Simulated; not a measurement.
The system is MoS2.

```
Mo S
1.0
     3.16900    0.00000    0.00000
    -1.58450    2.74443    0.00000
     0.00000    0.00000   12.32400
Mo S
2 4
Direct
  0.66667 0.33333 0.75000
  0.33333 0.66667 0.25000
  0.66667 0.33333 0.37700
  0.33333 0.66667 0.87700
  0.66667 0.33333 0.12300
  0.33333 0.66667 0.62300
```

Program: an electronic-structure code. Alike in all runs: task band structure; potentials or basis all-electron LAPW, scalar-relativistic; no spin polarisation; cell as given; k mesh 10 × 10 × 3; cutoff (eV) 241; smearing fermi-dirac 0.05 eV; basis error allowed 0.002 eV/atom.

Problem. Order these runs on this cell by their pressure, lowest first.
A. level r2SCAN
B. level PBEsol
C. level LDA

Solution. C (-5.6 GPa), B (-2.9 GPa), A (0.8 GPa).

Caveats: this functional lacks dispersion, which binds the layers, so the pressure and a relaxed spacing across them are unreliable (some runs).

Timing: 3 timed runs behind this (inputs of 6 atoms) took 22 to 24 s of wall time each, on 4 threads of Intel Xeon Platinum 8259CL (Skylake/Cascade Lake). The hosts were shared with other jobs. The program was a development build.
